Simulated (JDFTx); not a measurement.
CaC2:

```xyz
3
Lattice="-1.9343 1.9343 3.2021 1.9343 -1.9343 3.2021 1.9343 1.9343 -3.2021" Properties=species:S:1:pos:R:3 pbc="T T T"
Ca    0.0000    0.0000    0.0000
C     0.0000    0.0000    2.5752
C     0.0000    0.0000    3.8290
```

The cell comes from a database or a generator and needn't be the stable form of this composition.

| Property | Result |
| --- | --- |
| Program | JDFTx 1.7.0 (patched build) |
| Task | relaxation of cell and atoms |
| Functional | PBEsol |
| Potentials or basis | PseudoDojo-SR-PBEsol-0.4.1-standard with smoothed tails |
| Cutoff | 1116 eV |
| Density cutoff | 8925 eV |
| k mesh | 8 × 8 × 8 |
| Occupations | fermi-dirac, width 0.05 eV |
| Spin | no spin polarisation |

At the start: pressure -1.2 GPa; volume 15.97 Å³/atom.

Problem. How do energy, volume and symmetry change on relaxing?

Solution. Over 11 steps the energy falls by 4.9 meV/atom and the volume is 15.44 Å³/atom (-3.4 %); space group I4/mmm (No. 139, to 0.05 Å).

Step by step:
```tsv
step	energy change (eV)	largest force (eV/Å)	pressure (GPa)	volume (Å³)
1	0.0000	0.7574	-1.20	47.92
2	-0.0028	0.4382	-2.63	47.88
3	-0.0045	0.0188	-2.03	47.85
4	-0.0061	0.0688	-1.80	47.73
5	-0.0087	0.1394	-1.40	47.49
6	-0.0126	0.1840	-0.65	46.97
7	-0.0145	0.0735	0.31	46.18
8	-0.0147	0.0667	0.13	46.15
9	-0.0148	0.1070	-0.09	46.26
10	-0.0148	0.1161	-0.16	46.30
11	-0.0148	0.1155	-0.18	46.31
```

Final structure:
```yaml
crystal:
  lattice:
    - [-1.91235, 1.91235, 3.16551]
    - [1.91235, -1.91235, 3.16551]
    - [1.91235, 1.91235, -3.16551]
  atoms:
    - { symbol: Ca, position: [0.00000, 0.00000, 0.00000] }
    - { symbol: C, position: [0.40024, 0.40024, 0.00000] }
    - { symbol: C, position: [0.59976, 0.59976, 0.00000] }
```

Caveat: the relaxation stopped with some force or stress left.

The PBEsol cell relaxation behind this (3 atoms in its input) took 17 min (wall time) on 2 threads of Arm Neoverse V2. Launch command: `jdftx -c 2 -i CaC2.in -o CaC2.out`. The host was shared with other jobs.
